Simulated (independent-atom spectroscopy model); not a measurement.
## Ion backscattering of HgAs₂O₆

Material: HgAs₂O₆, density 7.299 g/cm³ (from a cell in the Crystallography Open Database). Calculated for a thin film: kinematic factor at the mean atomic weight, Rutherford cross section in the laboratory frame with L'Ecuyer screening, area = atoms × cross section. Energy loss, isotope splitting and nuclear resonances are left out, resolution is ideal, and atoms about as light as the ion give no peak.

Input settings:

```yaml
task: "rbs"
elements: ["Hg", "As", "O"]
counts: [1, 2, 6]
density: 7.299   # g/cm^3
ion: "He"
ion_energy: 2.0   # MeV
scattering_angle: 160   # deg
```

Conditions: 2 MeV ⁴He ions, scattering angle 160°.

```
energy (keV)  assignment  relative intensity  kinematic factor  cross section (b/sr)
         742           O                 5.4            0.3708                0.0780
        1625          As                34.3            0.8126                  1.48
        1851          Hg               100.0            0.9255                  8.66
```

Question: How do the shares of the listed intensity compare with the atomic fractions?

Answer: Hg: 71.6 % of the intensity, 11.1 % of the atoms; As: 24.5 % of the intensity, 22.2 % of the atoms; O: 3.9 % of the intensity, 66.7 % of the atoms. The Rutherford cross section grows roughly as Z².
